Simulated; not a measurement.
## AlN with oxygen replacing N — gradients around a point defect

Defect: oxygen replacing N, cell charge +1, 48 atoms; a supercell of AlN (wurtzite type, P6_3mc) built from an entry of the Crystallography Open Database (COD) (the entry's cell lengths or inner coordinates differ somewhat from later room-temperature determinations), with all atoms left at the host's positions.

```yaml
crystal:
  lattice:
    - [9.33900, 0.00000, 0.00000]
    - [-3.11300, 5.39187, 0.00000]
    - [0.00000, 0.00000, 9.96200]
  atoms:
    - { symbol: Al, position: [0.11111, 0.33333, 0.00000] }
    - { symbol: Al, position: [0.11111, 0.33333, 0.50000] }
    - { symbol: Al, position: [0.11111, 0.83333, 0.00000] }
    - { symbol: Al, position: [0.11111, 0.83333, 0.50000] }
    - { symbol: Al, position: [0.44444, 0.33333, 0.00000] }
    - { symbol: Al, position: [0.44444, 0.33333, 0.50000] }
    - { symbol: Al, position: [0.44444, 0.83333, 0.00000] }
    - { symbol: Al, position: [0.44444, 0.83333, 0.50000] }
    - { symbol: Al, position: [0.77778, 0.33333, 0.00000] }
    - { symbol: Al, position: [0.77778, 0.33333, 0.50000] }
    - { symbol: Al, position: [0.77778, 0.83333, 0.00000] }
    - { symbol: Al, position: [0.77778, 0.83333, 0.50000] }
    - { symbol: Al, position: [0.22222, 0.16667, 0.25000] }
    - { symbol: Al, position: [0.22222, 0.16667, 0.75000] }
    - { symbol: Al, position: [0.22222, 0.66667, 0.25000] }
    - { symbol: Al, position: [0.22222, 0.66667, 0.75000] }
    - { symbol: Al, position: [0.55556, 0.16667, 0.25000] }
    - { symbol: Al, position: [0.55556, 0.16667, 0.75000] }
    - { symbol: Al, position: [0.55556, 0.66667, 0.25000] }
    - { symbol: Al, position: [0.55556, 0.66667, 0.75000] }
    - { symbol: Al, position: [0.88889, 0.16667, 0.25000] }
    - { symbol: Al, position: [0.88889, 0.16667, 0.75000] }
    - { symbol: Al, position: [0.88889, 0.66667, 0.25000] }
    - { symbol: Al, position: [0.88889, 0.66667, 0.75000] }
    - { symbol: O, position: [0.11111, 0.33333, 0.19000] }
    - { symbol: N, position: [0.11111, 0.33333, 0.69000] }
    - { symbol: N, position: [0.11111, 0.83333, 0.19000] }
    - { symbol: N, position: [0.11111, 0.83333, 0.69000] }
    - { symbol: N, position: [0.44444, 0.33333, 0.19000] }
    - { symbol: N, position: [0.44444, 0.33333, 0.69000] }
    - { symbol: N, position: [0.44444, 0.83333, 0.19000] }
    - { symbol: N, position: [0.44444, 0.83333, 0.69000] }
    - { symbol: N, position: [0.77778, 0.33333, 0.19000] }
    - { symbol: N, position: [0.77778, 0.33333, 0.69000] }
    - { symbol: N, position: [0.77778, 0.83333, 0.19000] }
    - { symbol: N, position: [0.77778, 0.83333, 0.69000] }
    - { symbol: N, position: [0.22222, 0.16667, 0.44000] }
    - { symbol: N, position: [0.22222, 0.16667, 0.94000] }
    - { symbol: N, position: [0.22222, 0.66667, 0.44000] }
    - { symbol: N, position: [0.22222, 0.66667, 0.94000] }
    - { symbol: N, position: [0.55556, 0.16667, 0.44000] }
    - { symbol: N, position: [0.55556, 0.16667, 0.94000] }
    - { symbol: N, position: [0.55556, 0.66667, 0.44000] }
    - { symbol: N, position: [0.55556, 0.66667, 0.94000] }
    - { symbol: N, position: [0.88889, 0.16667, 0.44000] }
    - { symbol: N, position: [0.88889, 0.16667, 0.94000] }
    - { symbol: N, position: [0.88889, 0.66667, 0.44000] }
    - { symbol: N, position: [0.88889, 0.66667, 0.94000] }
```

Atom numbers follow the list; atoms alike are taken as one site, whose name carries the number of the first.

The defect sits at fractional position (0.1111, 0.3333, 0.1900).

Method: Kohn–Sham DFT, PBE, plane waves and PAW, scalar-relativistic, 420 eV cutoff, Γ-centred 3×4×2 k-points, Fermi–Dirac smearing 0.01 eV, cell charge +1.

Conventions: |V_zz| ≥ |V_yy| ≥ |V_xx|, η = (V_xx − V_yy)/V_zz, C_Q = eQV_zz/h.

Moments used: Q(17O) = -25.58 mb; Q(27Al) = 146.6 mb; Q(14N) = 20.44 mb.

The last gradient column comes from a run on the pure host: its own cell of 4 atoms at the same lattice, PBE, 12×12×7 k-points, atoms as given. Small differences can come from the two k-meshes. Its pressure is 4 GPa.

Task: What gradients do the nuclei at and around the defect feel?

Result: The run is not spin-polarised.

```json
{"site": "O", "atoms alike": "1", "distance (Å)": "0.00", "to the next image (Å)": "6.23", "V_zz (10²¹ V/m²)": "-0.47", "η": "0.76", "C_Q (MHz)": "0.293", "V_zz (η) in the pure host": "N -0.050 (0.00)"}
{"site": "Al1", "atoms alike": "1", "distance (Å)": "1.89", "to the next image (Å)": "6.51", "V_zz (10²¹ V/m²)": "3.61", "η": "0.01", "C_Q (MHz)": "12.8", "V_zz (η) in the pure host": "0.25 (0.00)"}
{"site": "Al21", "atoms alike": "1", "distance (Å)": "1.89", "to the next image (Å)": "6.51", "V_zz (10²¹ V/m²)": "3.24", "η": "0.06", "C_Q (MHz)": "11.5", "V_zz (η) in the pure host": "0.25 (0.00)"}
{"site": "Al15", "atoms alike": "1", "distance (Å)": "1.89", "to the next image (Å)": "4.79", "V_zz (10²¹ V/m²)": "3.13", "η": "0.12", "C_Q (MHz)": "11.1", "V_zz (η) in the pure host": "0.25 (0.00)"}
{"site": "Al13", "atoms alike": "1", "distance (Å)": "1.89", "to the next image (Å)": "4.79", "V_zz (10²¹ V/m²)": "3.12", "η": "0.11", "C_Q (MHz)": "11.1", "V_zz (η) in the pure host": "0.25 (0.00)"}
{"site": "N45", "atoms alike": "1", "distance (Å)": "3.07", "to the next image (Å)": "6.94", "V_zz (10²¹ V/m²)": "0.93", "η": "0.01", "C_Q (MHz)": "0.460", "V_zz (η) in the pure host": "-0.050 (0.00)"}
{"site": "N46", "atoms alike": "1", "distance (Å)": "3.07", "to the next image (Å)": "6.94", "V_zz (10²¹ V/m²)": "0.92", "η": "0.08", "C_Q (MHz)": "0.453", "V_zz (η) in the pure host": "-0.050 (0.00)"}
{"site": "N39", "atoms alike": "1", "distance (Å)": "3.07", "to the next image (Å)": "5.37", "V_zz (10²¹ V/m²)": "0.94", "η": "0.16", "C_Q (MHz)": "0.465", "V_zz (η) in the pure host": "-0.050 (0.00)"}
{"site": "N40", "atoms alike": "1", "distance (Å)": "3.07", "to the next image (Å)": "5.37", "V_zz (10²¹ V/m²)": "0.92", "η": "0.16", "C_Q (MHz)": "0.453", "V_zz (η) in the pure host": "-0.050 (0.00)"}
{"site": "N37", "atoms alike": "1", "distance (Å)": "3.07", "to the next image (Å)": "5.37", "V_zz (10²¹ V/m²)": "0.94", "η": "0.15", "C_Q (MHz)": "0.464", "V_zz (η) in the pure host": "-0.050 (0.00)"}
{"site": "N38", "atoms alike": "1", "distance (Å)": "3.07", "to the next image (Å)": "5.37", "V_zz (10²¹ V/m²)": "0.91", "η": "0.15", "C_Q (MHz)": "0.452", "V_zz (η) in the pure host": "-0.050 (0.00)"}
{"site": "Al2", "atoms alike": "1", "distance (Å)": "3.09", "to the next image (Å)": "6.87", "V_zz (10²¹ V/m²)": "0.050", "η": "0.70", "C_Q (MHz)": "0.178", "V_zz (η) in the pure host": "0.25 (0.00)"}
{"site": "N28", "atoms alike": "1", "distance (Å)": "5.87", "to the next image (Å)": "5.87", "V_zz (10²¹ V/m²)": "0.20", "η": "0.38", "C_Q (MHz)": "0.101", "V_zz (η) in the pure host": "-0.050 (0.00)"}
{"site": "Al18", "atoms alike": "1", "distance (Å)": "6.47", "to the next image (Å)": "6.47", "V_zz (10²¹ V/m²)": "0.35", "η": "0.06", "C_Q (MHz)": "1.25", "V_zz (η) in the pure host": "0.25 (0.00)"}
```

The nearest sites are listed, then the nearest (where missing) and the farthest of each element: 14 of 46 sites, with |V_zz| up to 1.56 on the others.

Against the pure host, among the host's own atoms, the gradient tensor moves most on Al1 at 1.89 Å, by 3.36 along its most changed direction (V_zz from 0.25 to 3.61); on Al18, the farthest listed (6.47 Å), it moves by 0.10. On Al21, Al15 and Al13 the largest value lies along another axis than in the host, so the two V_zz can't be compared directly. On N28 the defect's part outweighs the host's, and V_zz turns sign along the same axis.

The impurity has 4 Al at 1.89 Å; also 1 Al at 3.09 Å.

The defect repeats with the cell of 48 atoms, so it feels its images. N28 and Al18 lie about as near to a second image as to the first, so V_zz and η there (zeros too) aren't those beside a lone defect. The shape of the repeated cell lowers the symmetry of the defect's site from 3m to 1, so η and the spread among like neighbours partly reflect the cell. A uniform background compensates the cell's charge. The cell keeps the host's lattice, and with the defect in it the PBE pressure is 5 GPa (in a charged cell this depends on the convention for the mean potential). The neighbours have not yet relaxed around the defect (largest force 2.2 eV/Å), and relaxing can change the values around it severalfold.

Time and hardware: of two timed runs behind this (inputs of 4 to 48 atoms), the shorter needed 9.8 s of wall time and the longer 2.9 min, on one thread of Arm Neoverse N1 or Arm Neoverse V1. Launch command: `dft run input.yaml --threads 1 --pin off --max-ram 3072MiB --backend cpu --events-out ev --progress --plain --runs-dir out`. The machines were shared, and the program was a development build.
